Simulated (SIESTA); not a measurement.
**TiRh under changes of volume**

One of the cells (15.116 Å³/atom); the others are scaled copies at fixed shape and fractional positions:

```xyz
2
Lattice="3.1152 0.0000 0.0000 0.0000 3.1152 0.0000 0.0000 0.0000 3.1152" Properties=species:S:1:pos:R:3 pbc="T T T"
Rh    0.0000    0.0000    0.0000
Ti    1.5576    1.5576    1.5576
```

The cell comes from a database or a generator and needn't be the stable form of this composition.

```yaml
Program: SIESTA 5.4.2
Functional: LDA
Potentials_or_basis: PseudoDojo 0.4 standard (LDA files)
Basis: DZP (energy shift 0.003 Ry; two zetas on semicore shells)
Grid_cutoff: 800 Ry
Energy_shift: 0.003 Ry
k_mesh: 9 × 9 × 9
Occupations: fermi-dirac, width 0.05 eV
Spin: no spin polarisation
```

```tsv
volume (Å³/atom)	energy over the lowest point (meV/atom)	pressure (GPa)
14.209	0.00	-0.1
14.511	4.51	-4.6
14.813	17.21	-8.7
15.116	37.16	-12.3
15.418	63.37	-15.4
15.720	95.37	-18.4
16.023	?	?
```

What does the run at 16.023 Å³/atom give?

Energy over the lowest point 132.25 meV/atom; pressure -20.8 GPa.

Worked out: A Birch-Murnaghan fit of order 3 (a polynomial in V^(-2/3)) to the other rows has its minimum at 14.20 Å³/atom, just outside them, with B0 = V·E''(V) = 228 GPa and B' = 4.6. It gives 132.47 meV/atom at 16.023 Å³/atom, against the run's 132.25, and -dE/dV = -20.9 GPa, against -20.8.

Energies are extrapolated to zero smearing.

Caveats: the basis of atomic orbitals isn't converged, which shifts pressures, moduli and gaps.

Cost: 7 timed runs behind this (LDA single point; inputs of 2 atoms) took 70 to 85 s of wall time each (median 79 s), on one thread of Arm Neoverse V2. Launch command of the longest: `siesta < TiRh.fdf > TiRh.out 2>&1`. The hosts were shared with other jobs, which can slow a run.
